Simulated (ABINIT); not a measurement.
# Cr (Im-3m) in ABINIT: further runs

One crystal, Cr, is run at these levels: PBEsol, BP86, HCTH407, PBE, PW91; tasks: band structure.

Everything below comes from runs of ABINIT 10.8.3 (patched build). Logs are shortened: lines on timing, memory, paths and dates and some standing lists are left out, and cuts for length are marked. The log counts tension as positive stress, the text compression.

**1. The structure**

The structure is cubic, space group Im-3m (No. 229). The conventional cell has a = 2.969 Å, b = 2.969 Å, c = 2.969 Å, α = 90.00°, β = 90.00°, γ = 90.00°. Cr (site symmetry m-3m) is surrounded by 8 Cr at 2.57 Å.

**2. Band structure, PBEsol, collinear spin, ferromagnetic start**

Input file run.abi:

```
ndtset 2

pp_dirpath "./"
pseudos "Cr.GGA_PBE-JTH.xml"

acell 3*1.0
rprim
    -2.8052033365     2.8052033365     2.8052033365
     2.8052033365    -2.8052033365     2.8052033365
     2.8052033365     2.8052033365    -2.8052033365
ntypat 1
znucl 24
natom 1
typat 1
xred
     0.0000000000     0.0000000000     0.0000000000

ecut 23.0
pawecutdg 45.0

ixc -116133

occopt 3
tsmear 0.05 eV

nsppol 2
spinat
     0.0000000000     0.0000000000     3.0000000000

nstep 100

iomode 3
prtwf 0
prteig 0
prtebands 0
enunit 1
prtden1 1

kptopt1 1
ngkpt1 12 12 12
nshiftk1 1
shiftk1 0.0 0.0 0.0
nband1 12
tolvrs1 1.0e-9

iscf2 -2
getden2 1
nband2 18
nbdbuf2 4
tolwfr2 1.0e-11
kptopt2 -5
ndivsm2 8
prteig2 1
prtvol2 -3
kptbounds2
     0.0000000000     0.0000000000     0.0000000000
     0.5000000000    -0.5000000000     0.5000000000
     0.0000000000     0.0000000000     0.5000000000
     0.0000000000     0.0000000000     0.0000000000
     0.2500000000     0.2500000000     0.2500000000
     0.5000000000    -0.5000000000     0.5000000000
```

Potentials or basis: JTH PAW PBE v2.0.

Launch:

```console
$ abinit run.abi > log 2>&1
```

run.abo:

```text
.Version 10.8.3 of ABINIT
 DATASET    1 : space group Im -3 m (#229); Bravais cI (body-center cubic)
================================================================================
 Values of the parameters that define the memory need for DATASET  1.
     intxc =       0    ionmov =       0      iscf =      17    lmnmax =      18
     lnmax =       6     mgfft =      24  mpssoang =       3    mqgrid =    3001
     natom =       1  nloc_mem =       2    nspden =       2   nspinor =       1
    nsppol =       2      nsym =      48    n1xccc =       1    ntypat =       1
    occopt =       3   xclevel =       2
       mpw =         475          nfft =       13824          nkpt =          72
 PAW method is used; the additional fine FFT grid is defined by:
   mgfftf=        30    nfftf =     27000
================================================================================
================================================================================

 DATASET    2 : space group Im -3 m (#229); Bravais cI (body-center cubic)
================================================================================
 Values of the parameters that define the memory need for DATASET  2.
     intxc =       0    ionmov =       0      iscf =      -2    lmnmax =      18
     lnmax =       6     mgfft =      24  mpssoang =       3    mqgrid =    3001
     natom =       1  nloc_mem =       2    nspden =       2   nspinor =       1
    nsppol =       2      nsym =      48    n1xccc =       1    ntypat =       1
    occopt =       3   xclevel =       2
       mpw =         478          nfft =       13824          nkpt =          48
 PAW method is used; the additional fine FFT grid is defined by:
   mgfftf=        30    nfftf =     27000
================================================================================
================================================================================

--------------------------------------------------------------------------------
------------- Echo of variables that govern the present computation ------------
--------------------------------------------------------------------------------
 -outvars: echo values of preprocessed input variables --------
            acell      1.0000000000E+00  1.0000000000E+00  1.0000000000E+00 Bohr
              amu      5.19961000E+01
             ecut      2.30000000E+01 Hartree
           enunit           1
           getden1          0
           getden2          1
             iscf1         17
             iscf2         -2
              ixc     -116133
           jdtset        1    2
           kptopt1          1
           kptopt2         -5
         kptrlatt       12    0    0      0   12    0      0    0   12
          kptrlen1     5.83050565E+01
          kptrlen2     3.00000000E+01
            natom           1
            nband1         12
            nband2         18
           nbdbuf1          0
           nbdbuf2          4
           ndtset           2
           ndivsm1          0
           ndivsm2          8
            ngfft          24      24      24
          ngfftdg          30      30      30
             nkpt1         72
             nkpt2         48
           nspden           2
           nsppol           2
            nstep         100
             nsym          48
           ntypat           1
           occopt           3
        pawecutdg      4.50000000E+01 Hartree
         pawxcdev           0
        prtebands           0
           prteig1          0
           prteig2          1
           prtvol1          0
           prtvol2         -3
            prtwf           0
            rprim     -2.8052033365E+00  2.8052033365E+00  2.8052033365E+00
                       2.8052033365E+00 -2.8052033365E+00  2.8052033365E+00
                       2.8052033365E+00  2.8052033365E+00 -2.8052033365E+00
           shiftk1     0.00000000E+00  0.00000000E+00  0.00000000E+00
           shiftk2     5.00000000E-01  5.00000000E-01  5.00000000E-01
          spgroup         229
           spinat      0.0000000000E+00  0.0000000000E+00  3.0000000000E+00
           tolvrs1     1.00000000E-09
[... 926 lines left out ...]
  4.0582E-01  4.0582E-01  4.0582E-01  6.8117E-01  6.8117E-01  6.8117E-01
  9.0568E-01  9.0568E-01  1.0102E+00  1.5805E+00  1.9448E+00  1.9534E+00

--- !ResultsGS
iteration_state: {dtset: 2, }
comment   : Summary of ground state results
lattice_vectors:
- [ -2.8052033,   2.8052033,   2.8052033, ]
- [  2.8052033,  -2.8052033,   2.8052033, ]
- [  2.8052033,   2.8052033,  -2.8052033, ]
lattice_lengths: [   4.85875,    4.85875,    4.85875, ]
lattice_angles: [109.471, 109.471, 109.471, ] # degrees, (23, 13, 12)
lattice_volume:   8.8298440E+01
convergence: {deltae:  0.000E+00, res2:  0.000E+00, residm:  9.981E-12, diffor:  0.000E+00, }
etotal    :  -8.73458918E+01
entropy   :   0.00000000E+00
fermie    :   3.27818095E-01
cartesian_stress_tensor: null
pressure_GPa: null
xred      :
- [  0.0000E+00,   0.0000E+00,   0.0000E+00, Cr]
cartesian_forces: null
force_length_stats: {min: null, max: null, mean: null, }
...

 Integrated electronic and magnetization densities in atomic spheres:
 ------------------------------------------------------------------------------------------------------------
 Radius=ratsph(iatom), smearing ratsm=  0.0000. Diff(up-dn)=approximate z local magnetic moment.
    Atom    Radius    up_density   dn_density  Total(up+dn)  Diff(up-dn)
    1 Cr   2.10818     6.029032     6.029032     12.058065    -0.000000
 ------------------------------------------------------------------------------------------------------------
  Sum:                 6.029032     6.029032     12.058065    -0.000000
 Total magnetization (from the atomic spheres):               -0.000000
 Total magnetization (exact up - dn):                          0.000000

================================================================================

 ----iterations are completed or convergence reached----

 Mean square residual over all n,k,spin=   59.174E-13; max=  99.806E-13
 reduced coordinates (array xred) for    1 atoms
       0.000000000000      0.000000000000      0.000000000000

 cartesian coordinates (angstrom) at end:
    1      0.00000000000000     0.00000000000000     0.00000000000000
 length scales=  1.000000000000  1.000000000000  1.000000000000 bohr
              =  0.529177210544  0.529177210544  0.529177210544 angstroms
 Eigenvalues (   eV  ) for nkpt=  48  k points, SPIN UP:
 kpt#   1, nband= 18, wtk=  1.00000, kpt=  0.0000  0.0000  0.0000 (reduced coord)
 -62.71724  -33.74719  -33.74719  -33.74719    1.34465    8.18649    8.18649    8.18649
   9.91221    9.91221   30.44590   30.44590   30.44590   36.39592   36.39592   39.44833
  39.44882   39.46152
 kpt#   2, nband= 18, wtk=  1.00000, kpt=  0.0455 -0.0455  0.0455 (reduced coord)
 -62.71215  -33.76498  -33.75544  -33.75544    1.51501    8.18027    8.18027    8.23962
   9.80816    9.95202   29.80996   30.48507   30.48507   35.25985   37.43124   37.97260
  37.97274   39.67860
 kpt#   3, nband= 18, wtk=  1.00000, kpt=  0.0909 -0.0909  0.0909 (reduced coord)
 -62.69750  -33.81515  -33.77979  -33.77979    2.01049    8.17310    8.17310    8.39569
   9.50610   10.06352   28.60268   30.39864   30.39864   33.05216   36.66358   36.66358
  39.65336   39.91767
 kpt#   4, nband= 18, wtk=  1.00000, kpt=  0.1364 -0.1364  0.1364 (reduced coord)
 -62.67488  -33.88708  -33.81866  -33.81866    2.78492    8.19559    8.19559    8.64479
   9.03589   10.22884   27.45716   29.69732   29.69732   30.81034   36.40092   36.40092
  39.63236   41.97080
 kpt#   5, nband= 18, wtk=  1.00000, kpt=  0.1818 -0.1818  0.1818 (reduced coord)
[... 160 lines left out ...]
 -62.52743  -34.19556  -34.19556  -34.02604    5.91107    5.91107    8.94270   10.63759
  10.63759   17.63672   17.63672   18.62272   27.12481   27.12481   31.11886   39.14570
  45.45205   49.51289
 kpt#  46, nband= 18, wtk=  1.00000, kpt=  0.4500 -0.3500  0.4500 (reduced coord)
 -62.51401  -34.19018  -34.19018  -34.10668    5.58214    5.58214    9.94029   10.84200
  10.84200   18.06670   18.06670   18.61373   25.82301   25.82301   29.24364   41.58047
  46.77793   50.54891
 kpt#  47, nband= 18, wtk=  1.00000, kpt=  0.4750 -0.4250  0.4750 (reduced coord)
 -62.50483  -34.18562  -34.18562  -34.16349    5.36585    5.36585   10.73222   10.98919
  10.98919   18.40342   18.40342   18.56624   24.95562   24.95562   27.95018   42.73762
  49.60272   51.76444
 kpt#  48, nband= 18, wtk=  1.00000, kpt=  0.5000 -0.5000  0.5000 (reduced coord)
 -62.50156  -34.18378  -34.18378  -34.18378    5.29078    5.29078   11.04285   11.04285
  11.04285   18.53561   18.53561   18.53561   24.64482   24.64482   27.48759   43.00776
  52.92032   53.15458
 Eigenvalues (   eV  ) for nkpt=  48  k points, SPIN DOWN:
 kpt#   1, nband= 18, wtk=  1.00000, kpt=  0.0000  0.0000  0.0000 (reduced coord)
 -62.71724  -33.74719  -33.74719  -33.74719    1.34465    8.18649    8.18649    8.18649
   9.91221    9.91221   30.44590   30.44590   30.44590   36.39592   36.39592   39.44833
  39.44881   39.46152
 kpt#   2, nband= 18, wtk=  1.00000, kpt=  0.0455 -0.0455  0.0455 (reduced coord)
 -62.71215  -33.76498  -33.75544  -33.75544    1.51501    8.18027    8.18027    8.23962
   9.80816    9.95202   29.80996   30.48507   30.48507   35.25985   37.43124   37.97260
  37.97274   39.67860
 kpt#   3, nband= 18, wtk=  1.00000, kpt=  0.0909 -0.0909  0.0909 (reduced coord)
 -62.69750  -33.81515  -33.77979  -33.77979    2.01049    8.17310    8.17310    8.39569
   9.50610   10.06352   28.60268   30.39864   30.39864   33.05216   36.66358   36.66358
  39.65336   39.91767
 kpt#   4, nband= 18, wtk=  1.00000, kpt=  0.1364 -0.1364  0.1364 (reduced coord)
 -62.67488  -33.88708  -33.81866  -33.81866    2.78492    8.19559    8.19559    8.64479
   9.03589   10.22884   27.45716   29.69732   29.69732   30.81034   36.40092   36.40092
  39.63236   41.97080
 kpt#   5, nband= 18, wtk=  1.00000, kpt=  0.1818 -0.1818  0.1818 (reduced coord)
[... 161 lines left out ...]
  10.63759   17.63672   17.63672   18.62273   27.12481   27.12481   31.11886   39.14570
  45.45205   49.51289
 kpt#  46, nband= 18, wtk=  1.00000, kpt=  0.4500 -0.3500  0.4500 (reduced coord)
 -62.51401  -34.19018  -34.19018  -34.10668    5.58214    5.58214    9.94029   10.84200
  10.84200   18.06670   18.06670   18.61373   25.82301   25.82301   29.24364   41.58047
  46.77793   50.54891
 kpt#  47, nband= 18, wtk=  1.00000, kpt=  0.4750 -0.4250  0.4750 (reduced coord)
 -62.50483  -34.18562  -34.18562  -34.16349    5.36585    5.36585   10.73222   10.98919
  10.98919   18.40342   18.40342   18.56624   24.95562   24.95562   27.95018   42.73762
  49.60272   51.76444
 kpt#  48, nband= 18, wtk=  1.00000, kpt=  0.5000 -0.5000  0.5000 (reduced coord)
 -62.50156  -34.18378  -34.18378  -34.18378    5.29078    5.29078   11.04285   11.04285
  11.04285   18.53561   18.53561   18.53561   24.64482   24.64482   27.48759   43.00776
  52.92032   53.15458

== END DATASET(S) ==============================================================
================================================================================

 -outvars: echo values of variables after computation  --------
            acell      1.0000000000E+00  1.0000000000E+00  1.0000000000E+00 Bohr
           etotal1    -8.7345891802E+01
            fcart1    -0.0000000000E+00 -0.0000000000E+00 -0.0000000000E+00
            rprim     -2.8052033365E+00  2.8052033365E+00  2.8052033365E+00
                       2.8052033365E+00 -2.8052033365E+00  2.8052033365E+00
                       2.8052033365E+00  2.8052033365E+00 -2.8052033365E+00
           strten1     1.0940434488E-03  1.0940434488E-03  1.0940434488E-03
                       0.0000000000E+00  0.0000000000E+00  0.0000000000E+00
 Calculation completed.
```

Wall time 66 s (1 thread of Arm Neoverse V1, shared host); peak memory 0.12 GiB.

What came out:

```yaml
Free_energy: -2376.8028 eV
Pressure: -32.2 GPa
Band_gap_on_the_k_mesh: none (metal or under the smearing width)
Net_moment: 0.00 μB per cell
Valence_electrons_inside_the_program's_atomic_spheres: Cr 12.06 (radii [1.1156] Å)
```

Levels at the corners of the path, in eV from the Fermi level:
Spin up:
```tsv
point	band 5	band 6	band 7	band 8	band 9	band 10
Γ	-7.58	-0.73	-0.73	-0.73	0.99	0.99
H	-3.63	-3.63	2.12	2.12	2.12	9.62
N	-3.89	-2.04	0.95	0.98	1.26	2.45
Γ	-7.58	-0.73	-0.73	-0.73	0.99	0.99
P	-2.00	-2.00	-2.00	1.31	1.31	9.23
H	-3.63	-3.63	2.12	2.12	2.12	9.62
```
Spin down:
| point | band 3 | band 4 | band 5 | band 6 | band 7 | band 8 | band 9 | band 10 | band 11 | band 12 |
| --- | --- | --- | --- | --- | --- | --- | --- | --- | --- | --- |
| Γ | -42.67 | -42.67 | -7.58 | -0.73 | -0.73 | -0.73 | 0.99 | 0.99 | 21.53 | 21.53 |
| H | -43.10 | -43.10 | -3.63 | -3.63 | 2.12 | 2.12 | 2.12 | 9.62 | 9.62 | 9.62 |
| N | -42.87 | -42.67 | -3.89 | -2.04 | 0.95 | 0.98 | 1.26 | 2.45 | 8.37 | 16.28 |
| Γ | -42.67 | -42.67 | -7.58 | -0.73 | -0.73 | -0.73 | 0.99 | 0.99 | 21.53 | 21.53 |
| P | -42.97 | -42.97 | -2.00 | -2.00 | -2.00 | 1.31 | 1.31 | 9.23 | 9.23 | 9.23 |
| H | -43.10 | -43.10 | -3.63 | -3.63 | 2.12 | 2.12 | 2.12 | 9.62 | 9.62 | 9.62 |

Caveat: the starting moments collapsed, and a magnetic state may lie lower; the pressure on the cell as given is tens of GPa; the PAW data sets were made with another functional, which shifts forces and pressure a little.

**3. Band structure, BP86, collinear spin, ferromagnetic start**

Changes to run.abi since step 2:

```diff
@@ -5,7 +5,7 @@
 
-acell 3*1.0
+acell 3*1.0 Angstrom
 rprim
-    -2.8052033365     2.8052033365     2.8052033365
-     2.8052033365    -2.8052033365     2.8052033365
-     2.8052033365     2.8052033365    -2.8052033365
+    -1.4844496776     1.4844496776     1.4844496776
+     1.4844496776    -1.4844496776     1.4844496776
+     1.4844496776     1.4844496776    -1.4844496776
 ntypat 1
@@ -20,3 +20,3 @@
 
-ixc -116133
+ixc -106132
```

Potentials or basis: JTH PAW PBE v2.0.

Launch:

```console
$ abinit run.abi > log 2>&1
```

It took 61 s on 1 thread of Arm Neoverse V1, shared host; peak memory 0.12 GiB.

The run converged. Its results:

- Free energy: -2379.0324 eV
- Pressure: -24.9 GPa
- Band gap on the k mesh: none (metal or under the smearing width)
- Net moment: 0.00 μB per cell
- Valence electrons inside the program's atomic spheres: Cr 12.08 (radii [1.1156] Å)

Levels at the corners of the path, in eV from the Fermi level:
Spin up:
| point | band 3 | band 4 | band 5 | band 6 | band 7 | band 8 | band 9 | band 10 | band 11 | band 12 |
| --- | --- | --- | --- | --- | --- | --- | --- | --- | --- | --- |
| Γ | -42.79 | -42.79 | -7.50 | -0.77 | -0.77 | -0.77 | 1.01 | 1.01 | 21.62 | 21.62 |
| H | -43.22 | -43.22 | -3.59 | -3.59 | 2.07 | 2.07 | 2.07 | 9.67 | 9.67 | 9.67 |
| N | -42.99 | -42.79 | -3.87 | -2.07 | 0.97 | 1.03 | 1.28 | 2.40 | 8.38 | 16.38 |
| Γ | -42.79 | -42.79 | -7.50 | -0.77 | -0.77 | -0.77 | 1.01 | 1.01 | 21.62 | 21.62 |
| P | -43.09 | -43.09 | -2.00 | -2.00 | -2.00 | 1.32 | 1.32 | 9.27 | 9.27 | 9.27 |
| H | -43.22 | -43.22 | -3.59 | -3.59 | 2.07 | 2.07 | 2.07 | 9.67 | 9.67 | 9.67 |
Spin down:
| point | band 5 | band 6 | band 7 | band 8 | band 9 | band 10 |
| --- | --- | --- | --- | --- | --- | --- |
| Γ | -7.50 | -0.77 | -0.77 | -0.77 | 1.01 | 1.01 |
| H | -3.59 | -3.59 | 2.07 | 2.07 | 2.07 | 9.67 |
| N | -3.87 | -2.07 | 0.97 | 1.03 | 1.28 | 2.40 |
| Γ | -7.50 | -0.77 | -0.77 | -0.77 | 1.01 | 1.01 |
| P | -2.00 | -2.00 | -2.00 | 1.32 | 1.32 | 9.27 |
| H | -3.59 | -3.59 | 2.07 | 2.07 | 2.07 | 9.67 |

Caveat: the starting moments collapsed, and a magnetic state may lie lower; so large a pressure means that the cell lies far from this level's equilibrium, or that cutoff or potentials fall short; the potentials were made for another functional, which shifts forces and pressure.

**4. Band structure, HCTH407, collinear spin, ferromagnetic start**

Changes to run.abi since step 3:

```diff
@@ -1,3 +1,5 @@
+# Datasets: ground state, then fixed potential
 ndtset 2
 
+# Pseudopotentials
 pp_dirpath "./"
@@ -5,7 +7,8 @@
 
-acell 3*1.0 Angstrom
+# Structure
+acell 3*1.0
 rprim
-    -1.4844496776     1.4844496776     1.4844496776
-     1.4844496776    -1.4844496776     1.4844496776
-     1.4844496776     1.4844496776    -1.4844496776
+    -2.8052033365     2.8052033365     2.8052033365
+     2.8052033365    -2.8052033365     2.8052033365
+     2.8052033365     2.8052033365    -2.8052033365
 ntypat 1
@@ -17,7 +20,10 @@
 
-ecut 23.0
+# Plane-wave basis
+ecut 625.861884 eV
 pawecutdg 45.0
 
-ixc -106132
+# Exchange and correlation
+ixc 27
 
+# Bands and occupations
 occopt 3
@@ -25,2 +31,3 @@
 
+# Spin
 nsppol 2
@@ -29,4 +36,6 @@
 
+# SCF cycle
 nstep 100
 
+# Output
 iomode 3
@@ -37,3 +46,7 @@
 prtden1 1
+prtvha1 1
+prtvclmb1 1
+prtpot1 1
 
+# Dataset 1
 kptopt1 1
@@ -45,2 +58,3 @@
 
+# Dataset 2: bands along G-H-N-G-P-H
 iscf2 -2
@@ -53,3 +67,2 @@
 prteig2 1
-prtvol2 -3
 kptbounds2
```

Launch:

```console
$ abinit run.abi > log 2>&1
```

Wall time 89 s (1 thread of Arm Neoverse V1, shared host); peak memory 0.13 GiB.

It converged, with:

| Quantity | Value |
| --- | --- |
| Free energy | -2386.6464 eV |
| Pressure | -30.7 GPa |
| Band gap on the k mesh | none (metal or under the smearing width) |
| Net moment | 0.00 μB per cell |
| Valence electrons inside the program's atomic spheres | Cr 12.06 (radii [1.1156] Å) |

Levels at the corners of the path, in eV from the Fermi level:
Spin up:
```csv
point,band 3,band 4,band 5,band 6,band 7,band 8,band 9,band 10,band 11,band 12
Γ,-43.16,-43.16,-7.55,-0.66,-0.66,-0.66,0.94,0.94,21.40,21.40
H,-43.57,-43.57,-3.64,-3.64,2.03,2.03,2.03,9.96,9.96,9.96
N,-43.35,-43.17,-3.80,-1.94,0.87,0.97,1.24,2.34,8.42,16.06
Γ,-43.16,-43.16,-7.55,-0.66,-0.66,-0.66,0.94,0.94,21.40,21.40
P,-43.45,-43.45,-1.95,-1.95,-1.95,1.29,1.29,9.00,9.00,9.00
H,-43.57,-43.57,-3.64,-3.64,2.03,2.03,2.03,9.96,9.96,9.96
```
Spin down:
```
point  band 3  band 4  band 5  band 6  band 7  band 8  band 9  band 10  band 11  band 12
    Γ  -43.16  -43.16   -7.55   -0.66   -0.66   -0.66    0.94     0.94    21.40    21.40
    H  -43.57  -43.57   -3.64   -3.64    2.03    2.03    2.03     9.96     9.96     9.96
    N  -43.35  -43.17   -3.80   -1.94    0.87    0.97    1.24     2.34     8.42    16.06
    Γ  -43.16  -43.16   -7.55   -0.66   -0.66   -0.66    0.94     0.94    21.40    21.40
    P  -43.45  -43.45   -1.95   -1.95   -1.95    1.29    1.29     9.00     9.00     9.00
    H  -43.57  -43.57   -3.64   -3.64    2.03    2.03    2.03     9.96     9.96     9.96
```

Caveat: the starting moments collapsed, and a magnetic state may lie lower; the pressure on the cell as given is tens of GPa; the PAW data sets were made with another functional, which shifts forces and pressure a little.

(Continued in part 2 of 2.)
